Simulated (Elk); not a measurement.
# Co (P-3m1): Fourier components of the computed spin density

```xyz
2
Lattice="2.4874 0.0000 0.0000 -1.2437 2.1541 0.0000 0.0000 0.0000 4.0633" Properties=species:S:1:pos:R:3 pbc="T T T"
Co    1.2437    0.7180    1.0559
Co    0.0000    1.4361    3.0074
```

Geometry: a structure from the Materials Project; nothing is relaxed.

Functional, mesh and filling: PBE, 13×13×7 k mesh, Fermi–Dirac smearing of 0.08 eV. Elk is version 11.2.3 with local patches, all-electron APW+lo. Site moments are integrated in spheres about the atoms. Seed fields start moments on Co1↑, Co2↑.

Site moments (μB): Co1 1.69, Co2 1.69. Cell moment 3.23 μB.

F_M is the Fourier component of the spin density over the cell (no orbital part, no thermal factor), F_c that of the electron density; indices refer to the reciprocal vectors of the cell shown.

| h k l | equivalent reflections | sin θ/λ (1/Å) | size of F_M (μB/cell) | size of F_c (e/cell) |
| --- | --- | --- | --- | --- |
| 0 0 0 | 1 | 0.000 | 3.229 | 54.00 |
| 0 0 1 | 2 | 0.123 | 0.171 | 3.00 |
| -1 1 0 | 6 | 0.232 | 1.209 | 19.88 |
| 0 0 2 | 2 | 0.246 | 2.296 | 38.45 |
| 1 -1 1 | 6 | 0.263 | 1.835 | 31.31 |
| 1 -1 -1 | 6 | 0.263 | 1.956 | 33.66 |
| 1 -1 -2 | 6 | 0.338 | 0.621 | ? |
| -1 1 -2 | 6 | 0.338 | 0.971 | 19.78 |
| 0 0 3 | 2 | 0.369 | 0.267 | 5.72 |
| 1 -2 0 | 6 | 0.402 | 1.173 | 29.20 |
| -1 2 1 | 12 | 0.420 | 0.070 | 1.74 |
| -1 0 3 | 6 | 0.436 | 0.744 | 20.82 |
| 1 -1 -3 | 6 | 0.436 | 0.927 | 25.88 |
| 2 -2 0 | 6 | 0.464 | ? | 13.01 |
| 1 1 -2 | 12 | 0.471 | 0.819 | 25.52 |
| 0 -2 -1 | 6 | 0.480 | 0.712 | 22.65 |
| -2 2 1 | 6 | 0.480 | 0.637 | 21.11 |
| 0 0 4 | 2 | 0.492 | 0.685 | 24.04 |
| 0 -2 -2 | 6 | 0.525 | 0.238 | 9.10 |
| 2 0 2 | 6 | 0.525 | 0.359 | 14.11 |
| 1 -1 4 | 6 | 0.544 | 0.385 | 15.77 |
| -1 0 -4 | 6 | 0.544 | 0.138 | 6.17 |
| -1 -1 3 | 12 | 0.546 | 0.107 | 4.17 |
| -2 0 -3 | 6 | 0.593 | 0.293 | 15.86 |
| -2 0 3 | 6 | 0.593 | ? | 19.69 |
| 3 -1 0 | 12 | 0.614 | 0.172 | 10.11 |

Problem. Give the missing entry: row "2 -2 0", column "size of F_M (μB/cell)".

Solution. 0.430.

Problem. Fill in "size of F_M (μB/cell)" for the row "-2 0 3".

Solution. 0.406.

Problem. Fill in "size of F_c (e/cell)" for the row "1 -1 -2".

Solution. 12.77.

Elk makes no search for lower states. None of this fixes the real material's magnetic order: only patterns that fit the cell were computed, at zero temperature, with a functional that can overstate moments.

The Elk run behind this (2 atoms in its input) took 90 s (wall time) on 2 threads of Arm Neoverse V2. Command: `OMP_NUM_THREADS=2 elk`. The host was shared with other jobs, which can slow a run.
